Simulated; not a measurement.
A run of the program is set up as follows.

Contents of input.yaml:

```yaml
crystal:
  lattice:
    - [0.0, 2.625, 2.625]
    - [2.625, 0.0, 2.625]
    - [2.625, 2.625, 0.0]
  atoms:
    - { symbol: Zr, position: [0.0, 0.0, 0.0] }
    - { symbol: S, position: [0.5, 0.5, 0.5] }
hamiltonian:
  xc: rpbe
  pseudopotentials: { kind: paw, core: large }
  hubbard: { sites: [{ species: Zr, l: d, u_eff: 4.0 }], double_counting: amf }
kpoints:
  mp_grid: { grid: [9, 9, 9] }
scf:
  occupations: { method: cold, width: 0.005 }
  n_extra_bands: 12
output:
  eigenvalues: true
  optics: { e_range: [0, 14], sigma: 0.2, nscf_kmesh: { grid: [12, 12, 12] } }
```

Potentials or basis: built-in PAW.

The run is started by

```console
$ dft run input.yaml --threads 1 --pin off --max-ram 2560MiB --backend cpu --events-out ev --progress --plain --runs-dir out
```

Q: Estimate the band gap on the k mesh.

A: None (metal or under the smearing width).

Dielectric function (mean over the directions given):
```csv
energy (eV),real part,imaginary part
0.80,-122.44,13.81
1.20,-52.38,7.37
1.70,-23.39,3.42
2.10,-12.96,3.37
2.60,-7.01,3.02
3.00,-3.86,2.44
3.50,-0.71,1.99
3.90,1.37,2.46
4.40,3.10,3.11
4.80,4.04,4.17
5.30,4.75,5.68
5.80,3.72,7.83
6.20,2.57,7.78
6.70,1.28,8.67
7.10,0.42,7.19
7.60,0.02,7.24
8.00,-0.47,6.33
8.50,0.42,7.41
8.90,-2.17,7.91
9.40,-4.16,6.26
9.90,-4.22,3.50
10.30,-3.03,2.33
10.80,-2.16,2.21
11.20,-2.02,2.06
11.70,-1.46,1.40
12.10,-0.85,1.60
12.60,-0.53,1.87
13.00,-0.66,2.56
13.50,-1.46,1.77
14.00,-1.08,1.39
```

Caveat: spectra need much finer meshes, so this one isn't converged; independent-particle spectra lack excitons; the intraband (Drude) part of a metal's response may be missing; U without spin polarisation on a metal has little footing.

Timing: the run behind this (2 atoms in its input) needed 2.2 min of wall time on one thread of Arm Neoverse V1, with a peak memory of 0.79 GiB. The host was shared, so the time is rough. The program was a development build.
